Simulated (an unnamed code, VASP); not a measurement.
# LaNiC2 in two plane-wave programs, part 2 of 2

One calculation is typed for both programs; each brings its own data sets. How far apart do they land? The two relaxations start from unlike cells of this crystal (the structure described is the unnamed code's start), so only their ends are compared.

VASP 6.6.1 and the unnamed code.

So far: The starting structure; VASP: relaxation of cell and atoms, LDA.

### 3. The unnamed code: relaxation of cell and atoms, LDA

Level of this step: the unnamed code beside VASP: Kohn-Sham DFT, plane waves, LDA (unnamed code).

The unnamed code runs on its default PAW (the set named soft_2) files.

Its own start cell and the same functional (in two slightly different forms), mesh and smearing now go to the unnamed code, which takes its cutoff from its data sets.

The input, input.yaml:

```yaml
crystal:
  lattice:
    - [3.9578, 0.0, 0.0]
    - [0.0, 2.2808, 3.10005]
    - [0.0, -2.2808, 3.10005]
  atoms:
    - { symbol: La, position: [0.0, 0.00053969, 0.00053969] }
    - { symbol: Ni, position: [0.5, 0.61157844, 0.61157844] }
    - { symbol: C, position: [0.5, 0.45107842, 0.15180245] }
    - { symbol: C, position: [0.5, 0.15180245, 0.45107842] }
kpoints:
  mp_grid: { grid: [16, 16, 16] }
hamiltonian:
  xc: lda
scf:
  occupations: { method: methfessel_paxton, width: 0.25 }
output:
  forces: true
  stress: true
  eigenvalues: true
relax:
  adjacent_minimum: "off"
  f_tol: 0.005
  max_steps: 60
  cell: { stress_tol: 0.03 }
```

Run with:

```bash
> dft run input.yaml --threads 8 --pin off --max-ram 16384MiB --backend cpu --events-out ev --progress --plain --runs-dir out
```

Numbers of over 12 decimals in the logs are rounded to 6 here.

The log of the run:

```text
Engine: dft, aarch64-unknown-linux-gnu
Pseudopotentials: kind: paw
Pseudopotential: La, paw, valence charge 11, recommended cutoff 420 eV (normal), La.paw
Pseudopotential: Ni, paw, valence charge 18, recommended cutoff 420 eV (normal), Ni.paw
Pseudopotential: C, paw, valence charge 4, recommended cutoff 420 eV (normal), C.paw
Functional definition: SPW92
  exchange = slater_x
  correlation = pw_c
Crystal: 4 atoms, lattice volume = 55.968 Å³
Basis set: ecut = 420 eV, 1109 PW (Γ)
Bands: 23, of which v1, the nominal top of the filled ones, is band 19 counted from 1 (18 counted from 0)
Symmetry: 4 space group operations
Space group: Amm2 (ITA 38), of the structure as read, at distance tolerance 3.8e-5 Å
k-points: 657 of 4096 (time reversal used)
Non-local potential: La, projectors of the file, l = 0: 3, l = 1: 2, l = 2: 2, l = 3: 3
Non-local potential: Ni, projectors of the file, l = 0: 3, l = 1: 2, l = 2: 3, l = 3: 1
Non-local potential: C, projectors of the file, l = 0: 2, l = 1: 2, l = 2: 1
PAW form: soft (Blöchl's): semilocal exchange-correlation on the pseudo side does not see the compensation charge
PAW frozen core: La, regenerated for the run's functional, and the local potential with it (the file was generated under x = pbe(κ = 0.804, μ = 0.219515), c = pbe(β = 0.066725))
PAW frozen core: Ni, regenerated for the run's functional, and the local potential with it (the file was generated under x = pbe(κ = 0.804, μ = 0.219515), c = pbe(β = 0.066725))
PAW frozen core: C, regenerated for the run's functional, and the local potential with it (the file was generated under x = pbe(κ = 0.804, μ = 0.219515), c = pbe(β = 0.066725))
PAW one-centre angular grid: La, 590 points (default); XC on 64 Gauss nodes
PAW one-centre angular grid: Ni, 590 points (default); XC on 64 Gauss nodes
PAW one-centre angular grid: C, 110 points (default); XC on 64 Gauss nodes
Initial density: superposition of atomic densities (neutral atoms: chi_scale 0, normalization atom), corrected by the library's trained network
Initial wavefunctions: pseudopotential atomic-orbital guess
Functional: x = slater, c = lda
SCF iter   1: F=—  HF=-12336.606606 eV  |F-HF|=—  |Δ(HF+E_count)|=         —  Δρ=1.87e-2  dr2=1.28e-1  ethr=1.77e-3  ⟨swp⟩=4.1  Hψ=58362  notcnv=0
preconditioner: auto → Kerker (q_TF=auto, 2.546 Å⁻¹)  [metal: Δε(μ)=0.003 eV  Ē_g=8.809 eV  σ=0.250 eV  W_gap=0.01  n_scr=16 (ndim 8)  ℏωp=25.8 eV  f_vac=0.000  D(μ)=2.23/eV (n_scr^D=20)]
SCF iter   2: F=—  HF=-12336.590586 eV  |F-HF|=—  |Δ(HF+E_count)|=   1.60e-2  S|Δr|=    0.00e0  Δρ=3.71e-3  dr2=6.98e-3  ethr=3.45e-4  ⟨swp⟩=2.3  Hψ=27687  notcnv=0
SCF iter   3: F=—  HF=-12336.589018 eV  |F-HF|=—  |Δ(HF+E_count)|=   1.57e-3  S|Δr|=    0.00e0  Δρ=1.90e-3  dr2=1.86e-3  ethr=1.89e-5  ⟨swp⟩=2.1  Hψ=23303  notcnv=0
SCF iter   4: F=—  HF=-12336.588615 eV  |F-HF|=—  |Δ(HF+E_count)|=   4.04e-4  S|Δr|=    0.00e0  Δρ=4.72e-4  dr2=1.33e-4  ethr=5.02e-6  ⟨swp⟩=2.1  Hψ=20894  notcnv=0
SCF iter   5: F=—  HF=-12336.588589 eV  |F-HF|=—  |Δ(HF+E_count)|=   2.54e-5  S|Δr|=    0.00e0  Δρ=8.97e-5  dr2=4.89e-6  ethr=3.58e-7  ⟨swp⟩=2.4  Hψ=24273  notcnv=0
SCF iter   6: F=—  HF=-12336.588589 eV  |F-HF|=—  |Δ(HF+E_count)|=   1.90e-8  S|Δr|=    0.00e0  Δρ=5.91e-5  dr2=2.05e-6  ethr=1.32e-8  ⟨swp⟩=2.4  Hψ=27180  notcnv=0
SCF iter   7: F=—  HF=-12336.588589 eV  |F-HF|=—  |Δ(HF+E_count)|=   2.40e-7  S|Δr|=    0.00e0  Δρ=1.58e-5  dr2=1.10e-7  ethr=5.55e-9  ⟨swp⟩=1.6  Hψ=16855  notcnv=0
SCF iter   8: F=-12336.588589 eV  HF=-12336.588589 eV  |F-HF|=3.57e-9  |Δ(HF+E_count)|=   4.04e-8  S|Δr|=    0.00e0  Δρ=3.99e-6  dr2=9.62e-9  ethr=2.70e-10  ⟨swp⟩=6.4  Hψ=74516  notcnv=0
SCF 1 converged in 8 iterations: F = -12336.588589 eV  dr2 = 9.62e-9
  greatest PAW one-centre occupation: 1.001 electrons in one spin orbital (limit 2), on the Ni atom at site 1 (counted from 0), in its partial waves of l = 1
relax step   1: F+E_penalty+E_count = -12336.58858890 eV  Δ(F+E_penalty+E_count) = +0.000e0 eV  max|allowed force component| = 3.138e-1 eV/Å  Δτ_max = 0.0000 Å  P = -9.201 GPa  Ω = 55.968 Å³  (8 SCF iters, dr2 threshold 1.00e-7 eV, accepted)
[...]
relax step   9: F+E_penalty+E_count = -12336.70006061 eV  Δ(F+E_penalty+E_count) = +4.295e-3 eV  max|allowed force component| = 8.270e-4 eV/Å  Δτ_max = 0.0000 Å  P = -0.094 GPa  Ω = 52.726 Å³  stress off target by 1.10e-1 GPa  SCF on the basis re-selected at this cell (its energy is not comparable with the rows above)  (7 SCF iters)
[...]
relax step  10: F+E_penalty+E_count = -12336.70012940 eV  Δ(F+E_penalty+E_count) = -6.879e-5 eV  max|allowed force component| = 6.595e-4 eV/Å  Δτ_max = 0.0001 Å  P = +0.009 GPa  Ω = 52.694 Å³  energy of the carried Pulay correction = +5.967e-5 eV  (4 SCF iters, dr2 threshold 3.02e-8 eV, accepted)
[...]
relax step  11: F+E_penalty+E_count = -12336.70007085 eV  Δ(F+E_penalty+E_count) = +5.855e-5 eV  max|allowed force component| = 7.227e-4 eV/Å  Δτ_max = 0.0000 Å  P = +0.008 GPa  Ω = 52.694 Å³  stress off target by 9.79e-3 GPa  SCF on the basis re-selected at this cell (its energy is not comparable with the rows above)  (6 SCF iters)
basis re-selected at this cell: Δ(F+E_penalty+E_count) = +5.855e-5 eV, ΔP = -0.001 GPa vs the last step (what re-selecting the basis moved, of the pressure what is left beyond the Pulay correction that the steps carried, after the strain that the cell walked since its last selection, with what the two solves' SCF thresholds leave and, on support functions, any second-order correction that the steps lacked; it is no m [...]
SCF converged after 6 iterations
Stability not checked: this state was not tested for a lower state beside it, because cold or Methfessel-Paxton smearing, or corrected tetrahedra, fill the levels in a way that the test cannot read (fill_not_monotonic; see scf.lower_state_search)
Free energy (F): -12336.700071 eV
Harris-Foulkes:  -12336.700071 eV  (|F-HF|=1.27e-11)
Internal energy: -12336.694053 eV  (E = F + TS)
E sigma→0 (E₀):  -12336.698566 eV
Entropy (-TS):   -0.006018 eV (-1.505 meV/atom)
Fermi energy:    14.305816 eV
--- Per-component energies (eV) ---
  E_band       = -325.677013
  E_kinetic    = 657.717136
  E_local      = -5195.617714  (includes V_loc(G=0)·N_el)
  E_nonlocal   = 791.646663
  E_hartree    = 2201.180756
  E_xc         = -321.079117
  E_vxc        = -379.095257  (∫ρ·V_xc dr)
  E_paw        = -6987.815155  (= ΣΔE_a)
  E_vpaw       = -602.689862  (= ΣTr[D̂ρ^β])
  E_aug_tail   = 0.000511  (compensation charges beyond the density's cutoff)
  E_ewald      = -3483.609635
  E_core_change = 0.882502  (= ΣΔE_core)
  E_smearing   = -0.006018  (= −TS)
  E_closure    = 0.000000  (closes the sum)
  Σ components = -12336.700071   (vs F -12336.700071, Δ=0.00e0)
--- Forces (eV/Å), atoms counted from 1 ---
  atom   1  La     0.00000000     0.00000000     0.00007292
  atom   2  Ni     0.00000000    -0.00000000    -0.00072267
  atom   3  C      0.00000000    -0.00031839     0.00032489
  atom   4  C      0.00000000     0.00031839     0.00032489
  max |Σ_I F_I| component: 2.44e-8 eV/Å
--- Stress (GPa, compression-positive) ---
        0.009069       0.000000      -0.000000
        0.000000       0.009787      -0.000000
       -0.000000      -0.000000       0.004803
  P = ⅓ Tr σ = 0.0079 GPa (0.079 kbar)
--- Band table (eV; the first three rows and the last of 657) ---
  k-point 0: bands = [... 15 lower, 11.9173, 12.4503, 13.2900, 14.6253, 14.8354, 15.1481, 16.4135, 16.8328]
  k-point 1: bands = [... 15 lower, 11.9177, 12.3785, 13.2220, 14.6327, 14.9251, 15.1627, 16.4235, 16.8349]
  k-point 2: bands = [... 15 lower, 11.9180, 12.1672, 13.0928, 14.6443, 15.1285, 15.1946, 16.4712, 16.8407]
  k-point 656: bands = [... 15 lower, 12.1242, 12.1816, 12.6016, 14.2075, 16.1014, 16.6010, 16.6941, 16.7250]
--- Relaxed structure (9 steps of the walk, 8 accepted, 2 SCFs on fresh bases) ---
  F+E_penalty+E_count = -12336.70007085 eV   max|allowed force component| = 7.227e-4 eV/Å   (the final SCF, on the basis selected at the relaxed cell)
  cell:  # Å, volume = 52.6939 Å³
    - [3.928576, 0.0, 0.0]
    - [0.0, 2.245784, 2.986256]
    - [0.0, -2.245784, 2.986256]
  atoms:
    - { symbol: La, position: [0.0, 0.000837391, 0.000837391] }
    - { symbol: Ni, position: [0.5, 0.611679, 0.611679] }
    - { symbol: C, position: [0.5, 0.452246, 0.150237] }
    - { symbol: C, position: [0.5, 0.150237, 0.452246] }
```

Elapsed: 4.7 min, on 8 threads of Arm Neoverse N1, shared host; peak memory 1.2 GiB.

### 4. Differences

Known differences besides the potentials themselves: the data sets hold 37 valence electrons in the unnamed code (on its default PAW (the set named soft_2) files) and 29 in VASP; the cutoff is 420 eV in the unnamed code and 600 eV in VASP; VASP's log shows a relativistic correction to its local exchange, the unnamed code's none; the unnamed code adds a Pulay correction to the stress that steers its cell, VASP none. Total energies have different zeros and are not compared.

Compared:

```
                                         quantity  unnamed  VASP  difference
                                      volume (Å³)   52.69  52.66     +0.07 %
edge a after relaxation, in the typed setting (Å)   3.929  3.920     +0.22 %
edge b after relaxation, in the typed setting (Å)   3.736  3.740     -0.09 %
```

### 5. Summary of results

```json
{"difference in edge a after relaxation, in the typed setting (relaxation of cell and atoms, LDA)": "0.22 %"}
```

In words: The difference in edge a after relaxation, in the typed setting is 0.22 % (relaxation of cell and atoms, LDA), within the 1.2 % picked in this series as the mark of a large difference, as far as the stopping tolerances let one tell. The data sets hold unlike numbers of valence electrons (37 in the unnamed code and 29 in VASP), so part of the differences may come from the potentials. Such differences can come from data sets, numerical settings and the points named under the comparisons, not from the functional's error against experiment.

[Lines on the potential files, build, host, timing and source positions are cut from VASP's logs without a mark.]

[Logs are printed without paths, hosts, clocks, repeated set-up lines and the standing remarks that a program may print on its own settings, such as how far it seeks lower states.]

[Hosts, paths, dates, database ids (printed as entryN), source tags and the programs' standing remarks are cut or masked in the printed files.]

[VASP runs that did not converge can be left out without a line of their own.]
